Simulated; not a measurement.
Runs of the program on CuPd (Skaergaardite). The structure is cubic, space group Pm-3m (No. 221). The conventional cell has a = 2.988 Å, b = 2.988 Å, c = 2.988 Å, α = 90.00°, β = 90.00°, γ = 90.00°. Around Pd (site symmetry m-3m) lie 8 Cu at 2.59 Å. Around Cu (site symmetry m-3m) lie 8 Pd at 2.59 Å.

```tsv
task	level	spin	cell	k mesh	cutoff (eV)	points for each segment of the path	gap on the mesh (eV)	pressure (GPa)	relaxed volume (Å³/atom)
single point	r2SCAN50	off	as given	5 × 5 × 5	500	-	none	0.2	-
single point	HSE06	SOC, no magnetisation	as given	4 × 4 × 4	420	-	none	(c)	-
band structure	HSE06	off	as given	5 × 5 × 5	420	4	none	2.2	-
band structure	HSEsol	off	as given	5 × 5 × 5	420	4	none	(b)	-
single point	r2SCAN0	off	as given	5 × 5 × 5	500	-	none	(a)	-
relaxation of cell and atoms	B3LYP	off	relaxed	5 × 5 × 5	420	-	none	0.0	14.28
relaxation of cell and atoms	HF	off	relaxed	5 × 5 × 5	420	-	none	0.0	16.50
single point	HF	off	as given	5 × 5 × 5	420	-	none	22.7	-
```

Alike in all rows: potentials or basis built-in PAW; smearing fermi-dirac 0.05 eV; the mesh is coarse, so values aren't converged.

Task: Fill in the values left out.

Result: (a) -0.9; (b) -3.8; (c) 3.8.

Caveats: all runs use coarse meshes; the PAW data sets come from PBE, with cores solved anew for the run's functional, which leaves a small shift of forces and pressure; the thresholds are loose for stress (some runs); the plane-wave basis is chosen anew once the cell has moved, so the energies of steps on either side of that aren't comparable (some runs); the volume moved by over 15 % (some runs); the volume moved by +24 % from the deposited cell, more than functionals usually miss (some runs); so large a pressure means that the cell lies far from this level's equilibrium, or that cutoff or potentials fall short (some runs).

A k mesh can miss the band edges, and rows without SOC leave out spin-orbit coupling on Pd.

A gap of «none» marks a metal or a gap under the smearing width.

Time and hardware: 8 timed runs behind this (inputs of 2 atoms) needed 9.8 to 69 s of wall time each (median 18 s), on 2 threads of AMD EPYC 7R13 (Zen 3) or Arm Neoverse V2, plus one NVIDIA H100 GPU for 7 of the runs. Among them: r2SCAN0 single point, 9.8 s on one NVIDIA H100 GPU, with 2 threads; r2SCAN50 single point, 14 s on one NVIDIA H100 GPU, with 2 threads; HSE06 single point with spin-orbit coupling, 43 s on 2 threads; HF cell relaxation, 69 s on one NVIDIA H100 GPU, with 2 threads. The times give a sense of scale, and aren't a controlled comparison. The hosts were shared, and the program was a development build.
